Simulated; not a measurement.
**Every step of a relaxation of SnP**

DFT, PBE, PAW with the program's default frozen-core files, scalar-relativistic; a Γ-centred 13×13×13 k mesh, Fermi–Dirac smearing of 0.05 eV, no spin polarisation. The run relaxes shape and atoms at held volume.

Command: `dft run input.yaml --threads 1 --pin off --max-ram 2048MiB --backend cpu --events-out ev --progress --plain --runs-dir out` It took 26 s on 1 thread of Intel(R) Xeon(R) Platinum 8488C (Sapphire Rapids), on a shared host, peak memory 0.45 GiB.

PAW: frozen-core files, cutoff 420 eV; forces are relaxed below 0.01 eV/Å.

Each step lists its free energy a cell above the last geometry, the pressure, the cell vectors (Å), and Cartesian positions (Å) with forces (eV/Å).

The first step:

```
step 1  dF = 906.38 meV  P = 173.6 GPa
  cell -1.5734 1.5734 2.4867  1.5734 -1.5734 2.4867  1.5734 1.5734 -2.4867
  Sn 0.0000 0.0000 0.0030   0.0000 0.0000 3.2369
  P 0.0000 0.0000 2.8417   0.0000 0.0000 -3.2369
```

Spin–orbit coupling is left out, which matters for the heavy atoms.

Task: Where does the relaxation end, and by which steps?

Result: After 5 geometries, with conventional a, b, c = 4.618, 4.618, 4.618 Å, at 12.312 Å³/atom and 159.0 GPa in space group Fm-3m, with a shortest distance of 2.309 Å. The further steps:
```
step 2  dF = 260.49 meV  P = 163.0 GPa
  cell -1.6127 1.6127 2.3669  1.6127 -1.6127 2.3669  1.6127 1.6127 -2.3669
  Sn 0.0000 0.0000 0.0891   0.0000 0.0000 2.4830
  P 0.0000 0.0000 2.6187   0.0000 0.0000 -2.4830
step 3  dF = 615.56 meV  P = 167.1 GPa  (not accepted)
  cell -1.6535 1.6535 2.2516  1.6535 -1.6535 2.2516  1.6535 1.6535 -2.2516
  Sn 0.0000 0.0000 0.2534   0.0000 0.0000 -6.1467
  P 0.0000 0.0000 2.3225   0.0000 0.0000 6.1466
step 4  dF = 0.15 meV  P = 159.0 GPa
  cell -1.6328 1.6328 2.3089  1.6328 -1.6328 2.3089  1.6328 1.6328 -2.3089
  Sn 0.0000 0.0000 0.1644   0.0000 0.0000 0.0768
  P 0.0000 0.0000 2.4769   0.0000 0.0000 -0.0768
step 5  dF = 0.00 meV  P = 159.0 GPa
  cell -1.6326 1.6326 2.3094  1.6326 -1.6326 2.3094  1.6326 1.6326 -2.3094
  Sn 0.0000 0.0000 0.1663   0.0000 0.0000 0.0002
  P 0.0000 0.0000 2.4757   0.0000 0.0000 -0.0003
step 6  dF = -1.42 meV  P = 159.0 GPa  (same geometry on a basis chosen anew; earlier energies don't compare to the last digit)
  cell -1.6326 1.6326 2.3094  1.6326 -1.6326 2.3094  1.6326 1.6326 -2.3094
  Sn 0.0000 0.0000 0.1663   0.0000 0.0000 0.0002
  P 0.0000 0.0000 2.4757   0.0000 0.0000 -0.0002
```
